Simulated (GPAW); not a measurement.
Input of a GPAW 26.7.0 run:

run.py

```python
from ase import Atoms
from ase.filters import FrechetCellFilter
from ase.io import write
from ase.optimize import BFGS
from ase.units import GPa
from gpaw import GPAW, PW, setup_paths

setup_paths.insert(0, '.')

atoms = Atoms(['Hf', 'N'],
              cell=[[0.0, 2.256, 2.256],
                    [2.256, 0.0, 2.256],
                    [2.256, 2.256, 0.0]],
              scaled_positions=[[0.0, 0.0, 0.0],
                                [0.5, 0.5, 0.5]],
              pbc=True)

calc = GPAW(mode=PW(800),
            xc='PBEsol',
            kpts={'size': (10, 10, 10), 'gamma': True},
            occupations={'name': 'fermi-dirac', 'width': 0.05},
            nbands=19,
            convergence={'density': 1e-05, 'forces': 0.0001},
            maxiter=150,
            txt='gpaw.txt')
atoms.calc = calc
opt = BFGS(FrechetCellFilter(atoms, scalar_pressure=20 * GPa), trajectory='relax.traj', logfile='-')
done = opt.run(fmax=0.02, steps=60)
calc.write('gs.gpw')
write('result.traj', atoms)
print('Converged:', done)
print('Cell:', atoms.cell.cellpar().round(4))
print('Volume:', round(atoms.get_volume(), 4))
print(atoms.get_scaled_positions().round(5))
```

Potentials or basis: PAW data sets generated in the run's folder for this functional, pw.

Run with:

```sh
$ gpaw-setup -f PBEsol Hf N
$ OMP_NUM_THREADS=1 python run.py
```

Problem. Predict the relaxed volume.

Solution. 10.75 Å³/atom.

Problem. Estimate the band gap on the k mesh.

Solution. None (metal or under the smearing width).

Step by step:
```csv
step,energy change (eV),largest force (eV/Å),pressure (GPa),volume (Å³)
1,0.0000,0.0000,-1.62,22.96
2,0.0183,0.0000,8.54,22.21
3,0.0904,0.0000,20.88,21.45
4,0.0836,0.0000,19.97,21.50
```

Caveat: the real-space grid changes only in steps as the cell moves. Spin-orbit coupling is left out, which matters for the levels of Hf.

Time and hardware: the PBEsol cell relaxation behind this (2 atoms in its input) took 42 s (wall time) on one thread of AMD EPYC 9R45 (Zen 5). The host was shared, so the time is rough.
